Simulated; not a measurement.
Input and command of a calculation (plane waves; scalar-relativistic PAW potentials unless the input names others):

```yaml
crystal:
  lattice:
    - [4.7535768437, 0.0, 0.0]
    - [0.0, 4.7535768437, 0.0]
    - [0.0, 0.0, 4.7535768437]
  atoms:
    - { symbol: Cs, position: [0.5, 0.5, 0.5] }
    - { symbol: Pb, position: [0.0, 0.0, 0.0] }
    - { symbol: F, position: [0.5, 0.0, 0.0] }
    - { symbol: F, position: [0.0, 0.5, 0.0] }
    - { symbol: F, position: [0.0, 0.0, 0.5] }
basis:
  ecutwfc: 420
kpoints:
  mp_grid: { grid: [6, 6, 6] }
hamiltonian:
  xc: pbe
scf:
  occupations: { method: methfessel_paxton, width: 0.3 }
  eigensolver: { kind: davidson }
output:
  forces: true
  eigenvalues: true
  stress: true
```

```bash
dft run input.yaml --threads 1 --pin off --max-ram 2560MiB --backend cpu --events-out ev --progress --plain --runs-dir out
```

Abridged log:
```
Basis set: ecut = 420 eV, 2103 PW (Γ), exchange–correlation on 64×64×64 points (8 copies of the dense FFT grid, shifted against one another)
Bands: 27, of which v1, the nominal top of the filled ones, is band 22 counted from 1 (21 counted from 0)
Symmetry: 48 space group operations
k-points: 20 of 216
SCF iter   1: F=—  HF=-20006.359759 eV  |F-HF|=—  |Δ(HF+E_count)|=         —  Δρ=5.87e-4  dr2=1.92e-4  ethr=1.77e-3  ⟨swp⟩=16.0  Hψ=2761  notcnv=0
SCF iter   2: F=—  HF=-20006.361420 eV  |F-HF|=—  |Δ(HF+E_count)|=   1.66e-3  S|Δr|=    0.00e0  Δρ=2.81e-4  dr2=3.68e-5  ethr=4.35e-7  ⟨swp⟩=5.3  Hψ=2181  notcnv=0
SCF iter   3: F=—  HF=-20006.362191 eV  |F-HF|=—  |Δ(HF+E_count)|=   7.71e-4  S|Δr|=    0.00e0  Δρ=1.31e-4  dr2=1.23e-5  ethr=8.37e-8  ⟨swp⟩=3.1  Hψ=1229  notcnv=0
SCF iter   4: F=—  HF=-20006.362221 eV  |F-HF|=—  |Δ(HF+E_count)|=   2.98e-5  S|Δr|=    0.00e0  Δρ=2.62e-5  dr2=6.56e-7  ethr=1.50e-9  ⟨swp⟩=3.3  Hψ=2317  notcnv=0
SCF iter   5: F=-20006.362221 eV  HF=-20006.362221 eV  |F-HF|=1.74e-8  |Δ(HF+E_count)|=   3.28e-7  S|Δr|=    0.00e0  Δρ=4.95e-6  dr2=3.62e-8  ethr=1.49e-9  ⟨swp⟩=4.0  Hψ=1150  notcnv=0
the search or the solves at the SCF's close seem to have found levels that the self-consistency loop had missed (the run counts 1). By its estimate they hold under 1e-12 electrons; where the run keeps them, the occupations were computed again with them
SCF 1 converged in 5 iterations: F = -20006.362221 eV  dr2 = 3.62e-8
  Residual-converged pass: ⟨swp⟩=4.0  Hψ=1508  notcnv=0  max |occ|·‖R‖ = 6.3e-6 eV (tolerance 6.7e-6 eV) dr2=3.51e-8  dr2_onsite=1.57e-9  max |Δocc| = 2.7e-11
SCF converged after 5 iterations
Stability not checked: this state was not tested for a lower state beside it, because cold or Methfessel-Paxton smearing, or corrected tetrahedra, fill the levels in a way that the test cannot read (fill_not_monotonic; see scf.lower_state_search)
Free energy (F): -20006.362221 eV
Harris-Foulkes:  -20006.362221 eV  (|F-HF|=1.74e-8)
Internal energy: -20006.362221 eV  (E = F + TS)
E sigma→0 (E₀):  -20006.362221 eV
Fermi energy:    7.569953 eV
Step filling:    the computed levels leave a gap of 2.5545 eV = 8.5 smearing widths at the electron count; against every level under it full and every level over it empty, smearing changes F+E_penalty+E_count by +1.72e-8 meV and its σ→0 estimate by -1.43e-7 meV
--- Forces (eV/Å), atoms counted from 1 ---
  atom   1  Cs     0.00000000     0.00000000     0.00000000
  atom   2  Pb     0.00000000     0.00000000     0.00000000
  atom   3  F      0.00000000     0.00000000     0.00000000
  atom   4  F      0.00000000     0.00000000     0.00000000
  atom   5  F      0.00000000     0.00000000     0.00000000
--- Stress (GPa, compression-positive) ---
        4.629301       0.000000       0.000000
        0.000000       4.629301       0.000000
        0.000000       0.000000       4.629301
  P = ⅓ Tr σ = 4.6293 GPa (46.293 kbar)
```

Apart from outputs and empty bands, the input differs from a reference run on usual settings in scf.occupations.width: 0.02 → 0.3; scf.occupations.method: "gaussian" → "methfessel_paxton"; scf.eigensolver.kind: not typed → "davidson". The reference, at the same geometry (not necessarily relaxed), gave pressure 4.63 GPa, largest force 0.000 eV/Å, gap on the mesh 2.55 eV. This run converged in 5 SCF iterations (reference: 6) with an energy at zero smearing within 0.01 meV/atom of the reference's, pressure 4.63 GPa, largest force 0.000 eV/Å, gap on the mesh 2.55 eV. Its smearing width is looser than usual, yet energy, pressure and forces hardly moved.

Time: 4.7 s on 1 thread of Arm Neoverse V1 (shared host), peak memory 0.35 GiB.